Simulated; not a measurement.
**SnSe2: the cell at several levels of theory**

How does the equilibrium cell of the known phase of SnSe2 (P-3m1) with 3 atoms a cell depend on the functional? It is relaxed with PBE-D3(BJ), r2SCAN+rVV10 and PBE-D4.

Code: an electronic-structure code. PAW datasets, plane waves, zero pressure. The values are computed, spin-unpolarised, and not measurements.

**The experiment to reproduce.**

A printed reference work, data compilation reports, for a bulk crystal of SnSe2: lattice constant a 3.811 Å.

“Spacing Dependent and Doping Independent Superconductivity in Intercalated 1T Two Dimensional SnSe2”, 2019, arxiv:1903.08036 reports, for a powder of SnSe2: lattice constant c 6.137 Å.

The runs below are set against these values where they give the same quantity.

### 1 The structure to begin with

The symmetry is P-3m1 (No. 164, trigonal); a = 3.811 Å, c = 6.136 Å in the conventional setting, 25.73 Å³ an atom. Near Sn stand 6 Se at 2.68 Å; near Se stand 3 Sn at 2.68 Å.

Coordinates:

```
CELL_PARAMETERS angstrom
3.81100 0.00000 0.00000
-1.90550 3.30042 0.00000
0.00000 0.00000 6.13600
ATOMIC_POSITIONS crystal
Sn 0.00000 0.00000 0.00000
Se 0.33333 0.66667 0.24900
Se 0.66667 0.33333 0.75100
```

### 2 PBE-D3(BJ): cell and atoms

The input, input.yaml:

```yaml
crystal:
  lattice:
    - [3.811, 0.0, 0.0]
    - [-1.9055, 3.3004228138, 0.0]
    - [0.0, 0.0, 6.136]
  atoms:
    - { symbol: Sn, position: [0.0, 0.0, 0.0] }
    - { symbol: Se, position: [0.3333333333, 0.6666666667, 0.249] }
    - { symbol: Se, position: [0.6666666667, 0.3333333333, 0.751] }
kpoints:
  mp_grid: { grid: [12, 12, 4] }
hamiltonian:
  xc: pbe
  dispersion: d3bj
scf:
  occupations: { method: fermi_dirac, width: 0.02 }
relax:
  f_tol: 0.005
  cell: {}
```

Command:

```console
dft run input.yaml --threads 2 --pin off --max-ram 4608MiB --backend cpu --events-out ev --progress --plain --runs-dir out
```

The log of the run:

```text
Warning: RAYON_NUM_THREADS=2 ignored (pool sized by the plan → 2); use --threads N
Engine: dft, aarch64-unknown-linux-gnu
Pseudopotentials: kind: paw
Pseudopotential: Sn, paw, valence charge 14, recommended cutoff 420 eV (normal), Sn.paw
Pseudopotential: Se, paw, valence charge 16, recommended cutoff 420 eV (normal), Se.paw
Functional definition: PBE
  parameter kappa = 0.804
  parameter beta = 0.06672455060314922
  exchange = pbe_x(kappa = kappa, mu = beta*pi^2/3)
  correlation = pbe_c(beta = beta)
Crystal: 3 atoms, lattice volume = 77.178 Å³
Basis set: ecut = 420 eV, 1485 PW (Γ), exchange–correlation on 54×54×90 points (8 copies of the dense FFT grid, shifted against one another)
Bands: 28, of which v1, the nominal top of the filled ones, is band 23 counted from 1 (22 counted from 0)
Symmetry: 12 space group operations
Space group: P-3m1 (ITA 164), of the structure as read, at distance tolerance 4.3e-5 Å
k-points: 69 of 576
Non-local potential: Sn, projectors of the file, l = 0: 2, l = 1: 2, l = 2: 2, l = 3: 2
Non-local potential: Se, projectors of the file, l = 0: 2, l = 1: 2, l = 2: 3, l = 3: 1
PAW form: soft (Blöchl's): semilocal exchange-correlation on the pseudo side does not see the compensation charge
PAW one-centre angular grid: Sn, 590 points (default); XC on 64 Gauss nodes
PAW one-centre angular grid: Se, 590 points (default); XC on 64 Gauss nodes
Initial density: superposition of atomic densities (neutral atoms: chi_scale 0, normalization atom), corrected by the library's trained network
Initial wavefunctions: pseudopotential atomic-orbital guess
Functional: x = pbe(κ = 0.804, μ = 0.2195149727645171), c = pbe(β = 0.06672455060314922)
SCF iter   1: F=—  HF=-16964.358659 eV  |F-HF|=—  |Δ(HF+E_count)|=         —  Δρ=1.53e-3  dr2=2.63e-3  ethr=1.77e-3  ⟨swp⟩=6.8  Hψ=8739  notcnv=0
preconditioner: auto → Resta (q_TF=auto, 2.503 Å⁻¹)  ε∞=2.8  [insulator: Δε(μ)=0.798 eV  Ē_g=16.242 eV  σ=0.020 eV  W_gap=1.00  n_scr=22 (ndim 8)  ℏωp=21.6 eV  f_vac=0.080  D(μ)=0.00/eV (n_scr^D=0)  ε∞_Penn≈2.8]
SCF iter   2: F=—  HF=-16964.357425 eV  |F-HF|=—  |Δ(HF+E_count)|=   1.23e-3  Δρ=7.09e-4  dr2=2.35e-4  ethr=5.71e-6  ⟨swp⟩=2.5  Hψ=4222  notcnv=0  defer=65
SCF iter   3: F=—  HF=-16964.357519 eV  |F-HF|=—  |Δ(HF+E_count)|=   9.42e-5  Δρ=3.35e-4  dr2=4.40e-5  ethr=5.11e-7  ⟨swp⟩=2.0  Hψ=3453  notcnv=0  defer=65
SCF iter   4: F=—  HF=-16964.357551 eV  |F-HF|=—  |Δ(HF+E_count)|=   3.18e-5  Δρ=9.95e-5  dr2=4.52e-6  ethr=9.56e-8  ⟨swp⟩=2.0  Hψ=2419  notcnv=0  defer=65
SCF iter   5: F=—  HF=-16964.357556 eV  |F-HF|=—  |Δ(HF+E_count)|=   5.10e-6  Δρ=1.75e-5  dr2=2.36e-7  ethr=9.82e-9  ⟨swp⟩=2.0  Hψ=2419  notcnv=0  defer=65
SCF iter   6: F=-16964.357557 eV  HF=-16964.357557 eV  |F-HF|=2.18e-8  |Δ(HF+E_count)|=   2.83e-7  Δρ=5.77e-6  dr2=3.29e-8  ethr=2.17e-10  ⟨swp⟩=4.4  Hψ=6965  notcnv=0
SCF 1 converged in 6 iterations: F = -16964.357557 eV  dr2 = 3.29e-8
relax step   1: F+E_penalty+E_count = -16964.35755656 eV  Δ(F+E_penalty+E_count) = +0.000e0 eV  max|allowed force component| = 8.039e-1 eV/Å  Δτ_max = 0.0000 Å  P = +3.212 GPa  Ω = 77.178 Å³  (6 SCF iters, dr2 threshold 1.00e-7 eV, accepted)
Crystal: 3 atoms, lattice volume = 77.474 Å³
Basis set: ecut = 420 eV, 1521 PW (Γ), exchange–correlation on 54×54×90 points (8 copies of the dense FFT grid, shifted against one another)
Initial density: handed on by an earlier stage of this run
Initial wavefunctions: those handed on with the density
iter 1 solved again at ethr=2.84e-4 eV; its pass at ethr=3.10e-3 eV (dr2=1.31e-1 eV) is discarded
SCF iter   1: F=—  HF=-16964.314056 eV  |F-HF|=—  |Δ(HF+E_count)|=         —  Δρ=1.19e-2  dr2=1.32e-1  ethr=2.84e-4  ⟨swp⟩=1.1  Hψ=9875  notcnv=0
preconditioner: auto → Resta (q_TF=auto, 2.501 Å⁻¹)  ε∞=2.9  [insulator: Δε(μ)=0.104 eV  Ē_g=15.756 eV  σ=0.020 eV  W_gap=0.85  n_scr=22 (ndim 8)  ℏωp=21.5 eV  f_vac=0.034  D(μ)=0.10/eV (n_scr^D=0)  ε∞_Penn≈2.9]
SCF iter   2: F=—  HF=-16964.279797 eV  |F-HF|=—  |Δ(HF+E_count)|=   3.43e-2  Δρ=5.36e-3  dr2=2.03e-2  ethr=2.84e-4  ⟨swp⟩=2.2  Hψ=2575  notcnv=0
SCF iter   3: F=—  HF=-16964.275437 eV  |F-HF|=—  |Δ(HF+E_count)|=   4.36e-3  Δρ=1.74e-3  dr2=2.83e-3  ethr=4.42e-5  ⟨swp⟩=3.2  Hψ=3886  notcnv=0
SCF iter   4: F=—  HF=-16964.275401 eV  |F-HF|=—  |Δ(HF+E_count)|=   3.56e-5  Δρ=5.21e-4  dr2=2.01e-4  ethr=6.14e-6  ⟨swp⟩=2.0  Hψ=3860  notcnv=0
SCF iter   5: F=—  HF=-16964.275434 eV  |F-HF|=—  |Δ(HF+E_count)|=   3.35e-5  Δρ=1.62e-4  dr2=2.13e-5  ethr=4.36e-7  ⟨swp⟩=2.0  Hψ=3471  notcnv=0
SCF iter   6: F=—  HF=-16964.275445 eV  |F-HF|=—  |Δ(HF+E_count)|=   1.04e-5  Δρ=4.33e-5  dr2=1.75e-6  ethr=4.63e-8  ⟨swp⟩=2.0  Hψ=3519  notcnv=0
SCF iter   7: F=-16964.275447 eV  HF=-16964.275447 eV  |F-HF|=6.19e-8  |Δ(HF+E_count)|=   1.85e-6  Δρ=1.28e-5  dr2=1.12e-7  ethr=6.52e-10  ⟨swp⟩=5.0  Hψ=7230  notcnv=0
SCF 2 converged in 7 iterations: F = -16964.275447 eV  dr2 = 1.12e-7
relax step   2: F+E_penalty+E_count = -16964.27544678 eV  Δ(F+E_penalty+E_count) = +8.211e-2 eV  max|allowed force component| = 1.047e0 eV/Å  Δτ_max = 0.1947 Å  P = -3.238 GPa  Ω = 77.474 Å³  energy of the carried Pulay correction = -7.113e-5 eV  (7 SCF iters, dr2 threshold 3.00e-7 eV, rejected (line search))
Crystal: 3 atoms, lattice volume = 77.393 Å³
Basis set: ecut = 420 eV, 1497 PW (Γ), exchange–correlation on 54×54×90 points (8 copies of the dense FFT grid, shifted against one another)
iter 1 solved again at ethr=8.04e-5 eV; its pass at ethr=3.10e-3 eV (dr2=3.70e-2 eV) is discarded
SCF iter   1: F=—  HF=-16964.433162 eV  |F-HF|=—  |Δ(HF+E_count)|=         —  Δρ=6.37e-3  dr2=3.72e-2  ethr=8.04e-5  ⟨swp⟩=1.9  Hψ=10591  notcnv=0
preconditioner: auto → Resta (q_TF=auto, 2.502 Å⁻¹)  ε∞=2.8  [insulator: Δε(μ)=0.574 eV  Ē_g=15.991 eV  σ=0.020 eV  W_gap=1.00  n_scr=22 (ndim 8)  ℏωp=21.5 eV  f_vac=0.049  D(μ)=0.00/eV (n_scr^D=0)  ε∞_Penn≈2.8]
SCF iter   2: F=—  HF=-16964.423601 eV  |F-HF|=—  |Δ(HF+E_count)|=   9.56e-3  Δρ=2.98e-3  dr2=6.87e-3  ethr=8.04e-5  ⟨swp⟩=2.1  Hψ=2574  notcnv=0
SCF iter   3: F=—  HF=-16964.421969 eV  |F-HF|=—  |Δ(HF+E_count)|=   1.63e-3  Δρ=8.06e-4  dr2=7.13e-4  ethr=1.49e-5  ⟨swp⟩=2.3  Hψ=3055  notcnv=0
SCF iter   4: F=—  HF=-16964.421905 eV  |F-HF|=—  |Δ(HF+E_count)|=   6.40e-5  Δρ=2.62e-4  dr2=5.40e-5  ethr=1.55e-6  ⟨swp⟩=2.0  Hψ=3849  notcnv=0
SCF iter   5: F=—  HF=-16964.421904 eV  |F-HF|=—  |Δ(HF+E_count)|=   4.03e-7  Δρ=1.17e-4  dr2=9.86e-6  ethr=1.17e-7  ⟨swp⟩=2.0  Hψ=3519  notcnv=0
SCF iter   6: F=—  HF=-16964.421911 eV  |F-HF|=—  |Δ(HF+E_count)|=   6.70e-6  Δρ=2.30e-5  dr2=4.13e-7  ethr=2.14e-8  ⟨swp⟩=2.0  Hψ=2420  notcnv=0
SCF iter   7: F=—  HF=-16964.421911 eV  |F-HF|=—  |Δ(HF+E_count)|=   4.43e-8  Δρ=6.80e-6  dr2=2.78e-8  ethr=8.97e-10  ⟨swp⟩=2.0  Hψ=2829  notcnv=0
SCF iter   8: F=—  HF=-16964.421911 eV  |F-HF|=—  |Δ(HF+E_count)|=   4.23e-8  Δρ=1.05e-6  dr2=1.01e-9  ethr=6.04e-11  ⟨swp⟩=2.0  Hψ=3519  notcnv=0
SCF iter   9: F=—  HF=-16964.421911 eV  |F-HF|=—  |Δ(HF+E_count)|=   1.31e-9  Δρ=2.70e-7  dr2=7.52e-11  ethr=2.19e-12  ⟨swp⟩=2.0  Hψ=3519  notcnv=0
SCF iter  10: F=-16964.421911 eV  HF=-16964.421911 eV  |F-HF|=1.09e-11  |Δ(HF+E_count)|=  1.27e-10  Δρ=9.32e-8  dr2=1.25e-11  ethr=1.00e-12  ⟨swp⟩=6.0  Hψ=8890  notcnv=0
SCF 3 converged in 10 iterations: F = -16964.421911 eV  dr2 = 1.25e-11
relax step   3: F+E_penalty+E_count = -16964.42191089 eV  Δ(F+E_penalty+E_count) = -6.435e-2 eV  max|allowed force component| = 7.535e-2 eV/Å  Δτ_max = 0.0941 Å  P = -0.409 GPa  Ω = 77.393 Å³  energy of the carried Pulay correction = -5.178e-5 eV  (10 SCF iters, accepted)
Crystal: 3 atoms, lattice volume = 76.774 Å³
iter 1 solved again at ethr=4.91e-7 eV; its pass at ethr=3.10e-3 eV (dr2=2.26e-4 eV) is discarded
SCF iter   1: F=—  HF=-16964.423369 eV  |F-HF|=—  |Δ(HF+E_count)|=         —  Δρ=4.34e-4  dr2=1.60e-4  ethr=4.91e-7  ⟨swp⟩=3.3  Hψ=10763  notcnv=0
preconditioner: auto → Resta (q_TF=auto, 2.505 Å⁻¹)  ε∞=2.8  [insulator: Δε(μ)=0.499 eV  Ē_g=16.040 eV  σ=0.020 eV  W_gap=1.00  n_scr=22 (ndim 8)  ℏωp=21.6 eV  f_vac=0.045  D(μ)=0.00/eV (n_scr^D=0)  ε∞_Penn≈2.8]
SCF iter   2: F=—  HF=-16964.423343 eV  |F-HF|=—  |Δ(HF+E_count)|=   2.57e-5  Δρ=2.25e-4  dr2=3.10e-5  ethr=3.47e-7  ⟨swp⟩=2.0  Hψ=2182  notcnv=0
SCF iter   3: F=—  HF=-16964.423344 eV  |F-HF|=—  |Δ(HF+E_count)|=   5.82e-7  Δρ=5.90e-5  dr2=2.89e-6  ethr=6.74e-8  ⟨swp⟩=2.6  Hψ=2655  notcnv=0
SCF iter   4: F=-16964.423346 eV  HF=-16964.423346 eV  |F-HF|=2.23e-7  |Δ(HF+E_count)|=   1.46e-6  Δρ=1.36e-5  dr2=1.76e-7  ethr=6.52e-10  ⟨swp⟩=3.3  Hψ=7817  notcnv=0
SCF 4 converged in 4 iterations: F = -16964.423346 eV  dr2 = 1.76e-7
relax step   4: F+E_penalty+E_count = -16964.42334574 eV  Δ(F+E_penalty+E_count) = -1.435e-3 eV  max|allowed force component| = 9.477e-3 eV/Å  Δτ_max = 0.0038 Å  P = +0.004 GPa  Ω = 76.774 Å³  energy of the carried Pulay correction = +9.758e-5 eV  (4 SCF iters, dr2 threshold 3.00e-7 eV, accepted)
Crystal: 3 atoms, lattice volume = 76.692 Å³
iter 1 solved again at ethr=1.53e-8 eV; its pass at ethr=3.10e-3 eV (dr2=7.06e-6 eV) is discarded
SCF iter   1: F=—  HF=-16964.423420 eV  |F-HF|=—  |Δ(HF+E_count)|=         —  Δρ=9.26e-5  dr2=5.62e-6  ethr=1.53e-8  ⟨swp⟩=3.0  Hψ=10264  notcnv=0
preconditioner: auto → Resta (q_TF=auto, 2.505 Å⁻¹)  ε∞=2.8  [insulator: Δε(μ)=0.492 eV  Ē_g=16.039 eV  σ=0.020 eV  W_gap=1.00  n_scr=22 (ndim 8)  ℏωp=21.6 eV  f_vac=0.045  D(μ)=0.00/eV (n_scr^D=0)  ε∞_Penn≈2.8]
SCF iter   2: F=—  HF=-16964.423423 eV  |F-HF|=—  |Δ(HF+E_count)|=   3.22e-6  Δρ=4.67e-5  dr2=1.00e-6  ethr=1.22e-8  ⟨swp⟩=2.0  Hψ=2213  notcnv=0
SCF iter   3: F=—  HF=-16964.423424 eV  |F-HF|=—  |Δ(HF+E_count)|=   4.18e-7  Δρ=1.35e-5  dr2=1.19e-7  ethr=2.18e-9  ⟨swp⟩=3.0  Hψ=3459  notcnv=0
SCF iter   4: F=-16964.423424 eV  HF=-16964.423424 eV  |F-HF|=1.40e-8  |Δ(HF+E_count)|=   1.52e-7  Δρ=3.01e-6  dr2=1.01e-8  ethr=1.12e-10  ⟨swp⟩=4.9  Hψ=7088  notcnv=0
SCF 5 converged in 4 iterations: F = -16964.423424 eV  dr2 = 1.01e-8
relax step   5: F+E_penalty+E_count = -16964.42342401 eV  Δ(F+E_penalty+E_count) = -7.827e-5 eV  max|allowed force component| = 6.023e-3 eV/Å  Δτ_max = 0.0014 Å  P = +0.032 GPa  Ω = 76.692 Å³  energy of the carried Pulay correction = +1.174e-4 eV  (4 SCF iters, dr2 threshold 5.13e-8 eV, accepted)
Crystal: 3 atoms, lattice volume = 76.642 Å³
iter 1 solved again at ethr=2.79e-8 eV; its pass at ethr=3.10e-3 eV (dr2=1.28e-5 eV) is discarded
SCF iter   1: F=—  HF=-16964.423534 eV  |F-HF|=—  |Δ(HF+E_count)|=         —  Δρ=1.67e-4  dr2=1.34e-5  ethr=2.79e-8  ⟨swp⟩=3.0  Hψ=11540  notcnv=0
preconditioner: auto → Resta (q_TF=auto, 2.506 Å⁻¹)  ε∞=2.8  [insulator: Δε(μ)=0.477 eV  Ē_g=16.039 eV  σ=0.020 eV  W_gap=1.00  n_scr=22 (ndim 8)  ℏωp=21.6 eV  f_vac=0.045  D(μ)=0.00/eV (n_scr^D=0)  ε∞_Penn≈2.8]
SCF iter   2: F=—  HF=-16964.423537 eV  |F-HF|=—  |Δ(HF+E_count)|=   3.55e-6  Δρ=9.21e-5  dr2=4.44e-6  ethr=2.79e-8  ⟨swp⟩=1.0  Hψ=1932  notcnv=0
SCF iter   3: F=—  HF=-16964.423537 eV  |F-HF|=—  |Δ(HF+E_count)|=   2.08e-7  Δρ=9.38e-6  dr2=5.60e-8  ethr=9.65e-9  ⟨swp⟩=2.0  Hψ=2482  notcnv=0
SCF iter   4: F=-16964.423537 eV  HF=-16964.423537 eV  |F-HF|=1.29e-9  |Δ(HF+E_count)|=   5.00e-8  Δρ=1.84e-6  dr2=4.70e-9  ethr=4.68e-11  ⟨swp⟩=5.0  Hψ=7176  notcnv=0
SCF 6 converged in 4 iterations: F = -16964.423537 eV  dr2 = 4.70e-9
relax step   6: F+E_penalty+E_count = -16964.42353735 eV  Δ(F+E_penalty+E_count) = -1.133e-4 eV  max|allowed force component| = 4.682e-3 eV/Å  Δτ_max = 0.0018 Å  P = +0.022 GPa  Ω = 76.642 Å³  energy of the carried Pulay correction = +1.297e-4 eV  (4 SCF iters, dr2 threshold 2.15e-8 eV, accepted)
Initial wavefunctions: pseudopotential atomic-orbital guess (no wavefunctions were taken with the density)
iter 1 solved again at ethr=1.19e-7 eV; its pass at ethr=3.10e-3 eV (dr2=5.48e-5 eV) is discarded
SCF iter   1: F=—  HF=-16964.422998 eV  |F-HF|=—  |Δ(HF+E_count)|=         —  Δρ=1.72e-4  dr2=5.20e-7  ethr=1.19e-7  ⟨swp⟩=3.2  Hψ=13727  notcnv=0
preconditioner: auto → Resta (q_TF=auto, 2.506 Å⁻¹)  ε∞=2.8  [insulator: Δε(μ)=0.476 eV  Ē_g=16.038 eV  σ=0.020 eV  W_gap=1.00  n_scr=22 (ndim 8)  ℏωp=21.6 eV  f_vac=0.044  D(μ)=0.00/eV (n_scr^D=0)  ε∞_Penn≈2.8]
SCF iter   2: F=—  HF=-16964.423335 eV  |F-HF|=—  |Δ(HF+E_count)|=   3.37e-4  Δρ=8.71e-5  dr2=1.32e-7  ethr=1.13e-9  ⟨swp⟩=2.2  Hψ=2879  notcnv=0
SCF iter   3: F=—  HF=-16964.423448 eV  |F-HF|=—  |Δ(HF+E_count)|=   1.13e-4  Δρ=4.27e-6  dr2=1.21e-9  ethr=2.87e-10  ⟨swp⟩=2.0  Hψ=2397  notcnv=0
SCF iter   4: F=—  HF=-16964.423449 eV  |F-HF|=—  |Δ(HF+E_count)|=   2.50e-7  Δρ=3.85e-7  dr2=1.12e-10  ethr=2.63e-12  ⟨swp⟩=2.0  Hψ=3519  notcnv=0
SCF iter   5: F=-16964.423449 eV  HF=-16964.423449 eV  |F-HF|=2.55e-11  |Δ(HF+E_count)|=  9.46e-11  Δρ=1.47e-7  dr2=1.61e-11  ethr=1.00e-12  ⟨swp⟩=6.0  Hψ=8349  notcnv=0
SCF 7 converged in 5 iterations: F = -16964.423449 eV  dr2 = 1.61e-11
relax step   7: F+E_penalty+E_count = -16964.42344858 eV  Δ(F+E_penalty+E_count) = +8.877e-5 eV  max|allowed force component| = 4.708e-3 eV/Å  Δτ_max = 0.0000 Å  P = +0.017 GPa  Ω = 76.642 Å³  stress off target by 1.71e-2 GPa  SCF on the basis re-selected at this cell (its energy is not comparable with the rows above)  (5 SCF iters)
basis re-selected at this cell: Δ(F+E_penalty+E_count) = +8.877e-5 eV, ΔP = -0.005 GPa vs the last step (what re-selecting the basis moved, of the pressure what is left beyond the Pulay correction that the steps carried, after the strain that the cell walked since its last selection, with what the two solves' SCF thresholds leave and, on support functions, any second-order correction that the steps lacked; it is no measure of the basis error at this ecutwfc). This SCF's stress stands 1.71e-2 GPa from its target on what of the cell is left free (relax.cell.stress_tol is 5.00e-2 GPa) and its largest allowed force component is 4.71e-3 eV/Å (relax.f_tol is 5.00e-3 eV/Å): within both
SCF converged after 5 iterations
Free energy (F): -16964.423449 eV
Harris-Foulkes:  -16964.423449 eV  (|F-HF|=2.55e-11)
Internal energy: -16964.423449 eV  (E = F + TS)
E sigma→0 (E₀):  -16964.423449 eV
Entropy (-TS):   -0.000000 eV (-0.000 meV/atom)
Fermi energy:    8.672275 eV
--- Per-component energies (eV) ---
  E_band       = -851.217942
  E_kinetic    = 424.417640
  E_local      = -5854.559516  (includes V_loc(G=0)·N_el)
  E_nonlocal   = -1222.345850
  E_hartree    = 3008.579654
  E_xc         = -589.729201
  E_vxc        = -291.179634  (∫ρ·V_xc dr)
  E_paw        = -7963.594763  (= ΣΔE_a)
  E_vpaw       = 75.291169  (= ΣTr[D̂ρ^β])
  E_aug_tail   = -0.001197  (compensation charges beyond the density's cutoff)
  E_ewald      = -4766.096801
  E_disp       = -1.093414  (pairwise vdW)
  E_smearing   = -0.000000  (= −TS)
  E_closure    = 0.000000  (closes the sum)
  Σ components = -16964.423449   (vs F -16964.423449, Δ=0.00e0)
--- Forces (eV/Å), atoms counted from 1 ---
  atom   1  Sn    -0.00000000     0.00000000     0.00000000
  atom   2  Se     0.00000000     0.00000000     0.00470832
  atom   3  Se    -0.00000000     0.00000000    -0.00470832
  max |Σ_I F_I| component: 4.63e-18 eV/Å
--- Stress (GPa, compression-positive) ---
        0.016871      -0.000000      -0.000000
        0.000000       0.016871       0.000000
       -0.000000       0.000000       0.017103
  P = ⅓ Tr σ = 0.0169 GPa (0.169 kbar)
--- Relaxed structure (6 steps of the walk, 5 accepted, 1 SCFs on fresh bases) ---
  F+E_penalty+E_count = -16964.42344858 eV   max|allowed force component| = 4.708e-3 eV/Å   (the final SCF, on the basis selected at the relaxed cell)
  cell:  # Å, volume = 76.6417 Å³
    - [3.8392584706871697, 4.595299908544192e-33, -6.888474298834314e-18]
    - [-1.9196292353435849, 3.3248953673096824, 3.4442371494171555e-18]
    - [-1.1090967803146526e-17, -3.149325469202051e-33, 6.003987023726238]
  atoms:
    - { symbol: Sn, position: [-5.135667820353211e-35, 2.5732509297499073e-35, 0.0] }
    - { symbol: Se, position: [0.33333333333333337, 0.6666666666666667, 0.2654708361431027] }
    - { symbol: Se, position: [0.6666666666666666, 0.33333333333333337, 0.7345291638568974] }
```

Wall time 26 s (2 threads of Arm Neoverse V1, shared host); peak memory 0.44 GiB.

The path of the relaxation:

| step | energy change (meV/atom) | largest force (eV/Å) | pressure (GPa) | volume (Å³/atom) |
| --- | --- | --- | --- | --- |
| 1 | 0.0 | 0.8039 | 3.21 | 25.726 |
| 2* | 27.4 | 1.0469 | -3.24 | 25.825 |
| 3 | -21.5 | 0.0754 | -0.41 | 25.798 |
| 4 | -21.9 | 0.0095 | 0.00 | 25.591 |
| 5 | -22.0 | 0.0060 | 0.03 | 25.564 |
| 6 | -22.0 | 0.0047 | 0.02 | 25.547 |
| 7 | -22.0 | 0.0047 | 0.02 | 25.547 |

A star marks a trial step that the optimiser took back.

The table lists every geometry solved, with passes on a fresh basis, whose energies don't compare exactly with the rows above.

|  | before | after | change |
| --- | --- | --- | --- |
| a (Å) | 3.811 | 3.839 | +0.74 % |
| c (Å) | 6.136 | 6.004 | -2.15 % |
| volume (Å³/atom) | 25.726 | 25.547 | -0.69 % |
| shortest distance (Å) | 2.679 | 2.730 | +1.92 % |
| space group | P-3m1 | P-3m1 | same |

(Part 1 of 3 ends here.)
